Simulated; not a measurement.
BN: the effect of functional

Crystal: BN.

```xyz
2
Lattice="2.5410 0.0000 0.0000 -1.2631 2.2049 0.0000 -0.6390 -1.1024 3.0623" Properties=species:S:1:pos:R:3 pbc="T T T"
N     0.6495   -0.3530    3.0164
B     1.2459    2.1665    0.0055
```

The cell comes from a database or a generator and needn't be the stable form of this composition.

The cell isn't the ideal one: volume scaled by 1.04.

Alike in all runs:

| Quantity | Value |
| --- | --- |
| Program | unnamed code |
| Task | single point |
| Potentials or basis | all-electron LAPW, scalar-relativistic |
| Basis error allowed | 0.001 eV/atom |
| k mesh | 13 × 13 × 9 |
| Occupations | fermi-dirac, width 0.05 eV |
| Spin | no spin polarisation |

```csv
functional,cutoff,gap on the mesh (eV),pressure (GPa),largest force (eV/Å)
LDA,547 eV (chosen from the basis error),2.66,-13.4,2.48
PBEsol,545 eV (chosen from the basis error),2.73,-8.3,2.50
r2SCAN,544 eV (chosen from the basis error),?,?,?
```

What does the run with functional r2SCAN give?

gap on the mesh 3.30 eV; pressure -9.3 GPa; largest force 2.51 eV/Å.

Caveats: an odd mesh through Γ misses points on the zone boundary, where band edges often lie; forces of over 1 eV/Å show positions far from the minimum, so gaps and moduli don't describe the material at rest.

Wall times with 2 atoms in the input: PBEsol single point, 34 s; r2SCAN single point, 34 s; LDA single point, 36 s. They ran on one thread of AMD EPYC 9R45 (Zen 5). The times give a sense of scale, and aren't a controlled comparison. The hosts were shared with other jobs. The program was a development build.
